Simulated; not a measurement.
Ti3Al: the effect of target pressure

Crystal: Ti3Al.

```
CELL_PARAMETERS angstrom
2.92754 0.00000 0.00000
-1.46377 2.53533 0.00000
0.00000 0.00000 9.22636
ATOMIC_POSITIONS crystal
Ti 0.33333 0.66667 0.24941
Ti 0.33333 0.66667 0.75059
Ti 0.66667 0.33333 0.00000
Al 0.66667 0.33333 0.50000
```

The cell comes from a database or a generator and needn't be the stable form of this composition.

Alike in all runs:

| Item | Value |
| --- | --- |
| Program | unnamed code |
| Task | relaxation of cell and atoms |
| Functional | PBEsol |
| Potentials or basis | built-in PAW |
| Cutoff | 420 eV (not typed: the program's choice for these potentials) |
| k mesh | 10 × 10 × 3 |
| Occupations | fermi-dirac, width 0.05 eV |
| Spin | no spin polarisation |

Each run relaxes the cell or the atoms first.

Problem. One run gave: relaxed volume 16.60 Å³/atom. Which target pressure did it use?
A. 5 GPa
B. 20 GPa
C. 0 GPa
D. 2 GPa
E. 10 GPa

Solution. C.

| target pressure | relaxed volume (Å³/atom) |
| --- | --- |
| 0 GPa | 16.60 |
| 2 GPa | 16.32 |
| 5 GPa | 15.94 |
| 10 GPa | 15.39 |
| 20 GPa | 14.49 |
| 30 GPa | 13.76 |

Caveats: the plane-wave basis is chosen anew once the cell has moved, so the energies of steps on either side of that aren't comparable; the PAW data sets come from PBE, with cores solved anew for the run's functional, which leaves a small shift of forces and pressure; the volume moved by over 15 % (some runs).

Cost: 6 timed runs behind this (PBEsol cell relaxation; inputs of 4 atoms) took 14 to 20 s of wall time each (median 16 s), on 2 threads of Arm Neoverse V1. Launch command: `dft run input.yaml --threads 2 --pin off --max-ram 5632MiB --backend cpu --events-out ev --progress --plain --runs-dir out`. The hosts were shared, and the program was a development build.
